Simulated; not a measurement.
**Is this AlPt structure a true minimum?**

It was relaxed at this level from a Materials Project cell.

The calculation used DFT PBE, scalar-relativistic, plane waves, PAW. Plane waves to 420 eV, a k mesh through Γ of 8×8×8 on the computed 8-atom cell and Gaussian smearing (0.10 eV); no spin polarisation.

The cell below (8 atoms, space group P2_13 (No. 198)) is relaxed within its symmetry.

```
CELL_PARAMETERS angstrom
4.91606 0.00000 0.00000
0.00000 4.91606 0.00000
0.00000 0.00000 4.91606
ATOMIC_POSITIONS crystal
Al 0.84408 0.84408 0.84408
Al 0.65592 0.15592 0.34408
Al 0.34408 0.65592 0.15592
Al 0.15592 0.34408 0.65592
Pt 0.15485 0.15485 0.15485
Pt 0.34515 0.84515 0.65485
Pt 0.65485 0.34515 0.84515
Pt 0.84515 0.65485 0.34515
```

For the test it was strained at random (σ = 1.5 % a component), the atoms were moved at random (σ = 0.10 Å), and all was relaxed again on a coarse 4×4×4 mesh (in the run’s order of axes) with 0.20 eV smearing, with no symmetry imposed.

These runs have no spin–orbit coupling, which can matter for Pt.

Q: Does it come back?

A: It returns, within 1 meV/atom of the unmoved cell on that mesh and with the same symmetry when read at 0.1 Å. So it is stable against the distortions that fit this cell and that this random move excites. Modes that don't fit the cell aren't tested.

Wall times with 8 atoms in the input, where recorded: PBE single point, 3.8 s; PBE cell relaxation (2 runs), 68 to 70 s each. They ran on one thread of Intel Xeon Platinum 8375C (Ice Lake). Each time covers all that its run computed. The hosts were shared, so the times are rough. The program was a development build.
